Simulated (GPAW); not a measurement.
Runs of GPAW 26.7.0 on Se. The structure is cubic, space group Pm-3m (No. 221). Conventional cell: a = 2.811 Å, b = 2.811 Å, c = 2.811 Å, α = 90.00°, β = 90.00°, γ = 90.00°. Se (site symmetry m-3m) is surrounded by 6 Se at 2.81 Å. This isn't the form of Se at room conditions, which is trigonal, of chains.

```csv
task,level,potentials or basis,cell,k mesh,optimizer,fmax,max steps,convergence,band path,gap on the mesh (eV),pressure (GPa)
relaxation of cell and atoms,LDA,"the program's PAW data sets (release 1.2.1) made for this functional, pw",relaxed,7 × 7 × 7,BFGS,0.02 eV/Å,60,density=1e-05 forces=0.0001,-,none,0.0
band structure,LDA,"the program's PAW data sets (release 1.2.1) made for this functional, pw",as given,7 × 7 × 7,-,-,-,-,"GXMGRX,MR",-,(a)
single point,PBE,"GPAW PAW data sets (gpaw-data 1.2.1), pw",strain = 0.01,9 × 9 × 9,-,-,-,-,-,none,1.2
single point,PBE,"GPAW PAW data sets (gpaw-data 1.2.1), pw",as given,9 × 9 × 9,-,-,-,-,-,none,1.9
```

Alike in all rows: no spin polarisation; cutoff (eV) 600; smearing fermi-dirac 0.05 eV.

Question: Fill in the values left out.

Answer: (a) -3.8.

Caveats: the density grid can change from cell to cell, which puts small steps into energies and stress (some runs); the real-space grid changes only in steps as the cell moves (some runs).

A k mesh can miss the band edges, and the runs leave out spin-orbit coupling on Se.

A gap of «none» marks a metal or a gap under the smearing width.

Wall-clock times: LDA cell relaxation, 6.8 s; LDA band structure, 7.9 s; PBE single point (2 runs), 3.3 to 13 s each. They ran on one thread of AMD EPYC 7R43 (Zen 3) or Arm Neoverse V2. This isn't a like-for-like benchmark. The hosts were shared with other jobs, which can slow a run.
